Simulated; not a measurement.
# MgSb₂O₆: field gradients at two levels of theory

Cell: a structure deposited in the COD, ions relaxed with PBE at fixed cell.

Space group P4_2/mnm (No. 136); a = 4.6300, c = 9.2100 Å.

```csv
site,Wyckoff,site symmetry,x,y,z
Mg,2a,m.mm,0.0000,0.0000,0.0000
Sb,4e,2.mm,0.0000,0.0000,0.3326
O7,4f,m.2m,0.3069,0.3069,0.0000
O11,8j,..m,0.3026,0.3026,0.3302
```

One atom of each set is listed.

First run. All values are calculated (DFT, PBE, plane waves and PAW, scalar-relativistic, 420 eV cutoff, Γ-centred 5×5×3 k-points, Fermi–Dirac smearing 0.02 eV), not measured.

```
site  V_zz (10²¹ V/m²)     η
  Mg              0.72  0.08
  Sb             -3.88  0.71
  O7            -10.52  0.88
 O11             11.36  0.83
```

Second run. The same atoms and settings, except that the functional is r2SCAN and the cutoff is 500 eV.

Q: Given the first result, estimate the second.

A: 

```
site    V_zz     η  change of V_zz
  Mg    0.70  0.15           -0.02
  Sb   -4.01  0.69           -0.13
  O7  -10.50  0.92           +0.02
 O11   11.38  0.81           +0.02
```

The largest change of V_zz is on Sb, from -3.88 to -4.01. In per cent, |V_zz| changes by -3 on Mg, +3 on Sb, 0 on O (all sites that start above 0.5).

Without spin–orbit coupling (the program notes it for Sb) the gradients can shift by some per cent, and by up to a factor of two, as the program warns. With these PAW files V_zz is typically within 2 to 3 % of all-electron values, but misses above 10 % occur on Sb.
For the first run: At this cell the PBE pressure is 12 GPa, so with PBE the cell would grow if it were relaxed. The entry's cell may itself be off.
For the second run: The largest force is 0.4 eV/Å, so the atoms aren't at the calculated equilibrium and relaxing them would move these values.

Of two timed runs behind this (inputs of 18 atoms), the shorter needed 27 s of wall time and the longer 40 s, on one thread of Intel Xeon 6975P-C (Granite Rapids). Launch command: `dft run input.yaml --threads 1 --pin off --max-ram 2560MiB --backend cpu --events-out ev --progress --plain --runs-dir out`. The hosts were shared with other jobs. The program was a development build.
